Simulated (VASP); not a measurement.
**LaAlH6: relaxation of cell and atoms with PBE**

The system is LaAlH6.

```
La Al H
1.0
     3.26846    1.88704    2.10048
    -3.26846    1.88704    2.10048
     0.00000   -3.77409    2.10048
La Al H
1 1 6
Cartesian
  0.0000 0.0000 3.1507
  0.0000 0.0000 0.0000
  2.1116 1.2191 3.2094
  -2.1116 1.2191 3.2094
  0.0000 -2.4383 3.2094
  -2.1116 -1.2191 3.0920
  2.1116 -1.2191 3.0920
  0.0000 2.4383 3.0920
```

The cell comes from a database or a generator and needn't be the stable form of this composition.

* Program: VASP 6.6.1
* Task: relaxation of cell and atoms
* Functional: PBE
* Potentials or basis: VASP PAW PBE potentials, release 64 (La, Al, H)
* Cutoff: 600 eV
* k mesh: 6 × 6 × 6
* Occupations: gaussian, width 0.02 eV
* Spin: no spin polarisation
* Dipole correction: no
* Further INCAR settings: ALGO = Normal; EDIFF = 1e-07; IBRION = 2; EDIFFG = -0.01; NSW = 100; ISIF = 3

```
Relaxed volume                         : 9.70 Å³/atom
Relaxed cell                           : a = 4.318 Å, b = 4.318 Å, c = 4.318 Å, α = 98.36°, β = 98.36°, γ = 98.36°
Space group after relaxing (to 0.05 Å) : R-3m (No. 166)
Energy gained by relaxing              : 0.0 meV/atom
Ionic steps                            : 2
Pressure after relaxing                : 0.0 GPa
Band gap on the k mesh                 : 2.47 eV, indirect (least direct gap 3.11 eV)
```

Forces on the atoms (eV/Å):
```
La   0.000  0.000  0.000
Al   0.000  0.000  0.000
H   -0.002 -0.001  0.002
H    0.002 -0.001  0.002
H    0.000  0.002  0.002
H    0.002  0.001 -0.002
H   -0.002  0.001 -0.002
H    0.000 -0.002 -0.002
```

Final structure:
```
CELL_PARAMETERS angstrom
3.26738 1.88642 2.09936
-3.26738 1.88642 2.09936
0.00000 -3.77285 2.09936
ATOMIC_POSITIONS crystal
La 0.50000 0.50000 0.50000
Al 0.00000 0.00000 0.00000
H 0.94002 0.29396 0.29396
H 0.29396 0.94002 0.29396
H 0.29396 0.29396 0.94002
H 0.05998 0.70604 0.70604
H 0.70604 0.05998 0.70604
H 0.70604 0.70604 0.05998
```

Levels at points of the mesh, in eV from the valence-band top:
| k point | band 6 | band 7 | band 8 | band 9 | band 10 | band 11 | band 12 | band 13 | band 14 | band 15 |
| --- | --- | --- | --- | --- | --- | --- | --- | --- | --- | --- |
| (0.00, 0.00, 0.00) | -2.21 | -2.21 | -1.69 | -1.69 | -1.59 | 2.47 | 3.59 | 3.68 | 3.75 | 3.75 |
| (0.50, 0.00, 0.00) | -4.91 | -2.82 | -2.65 | -0.31 | 0.00 | 3.32 | 3.38 | 3.57 | 3.67 | 3.77 |
| (0.50, 0.50, 0.00) | -3.16 | -2.85 | -2.84 | -1.26 | -0.59 | 2.62 | 3.40 | 3.44 | 3.77 | 3.79 |
| (0.50, 0.50, 0.50) | -4.10 | -3.20 | -3.20 | -1.36 | -1.36 | 3.23 | 3.74 | 3.74 | 3.82 | 3.82 |

Run time: 2.3 min on 1 thread of AMD EPYC 7R43 64-Core Processor (Zen 3), on a shared host, peak memory 0.21 GiB.

Caveat: spin-orbit coupling is left out, which moves the levels of the heavy elements. A k mesh can miss the band edges.
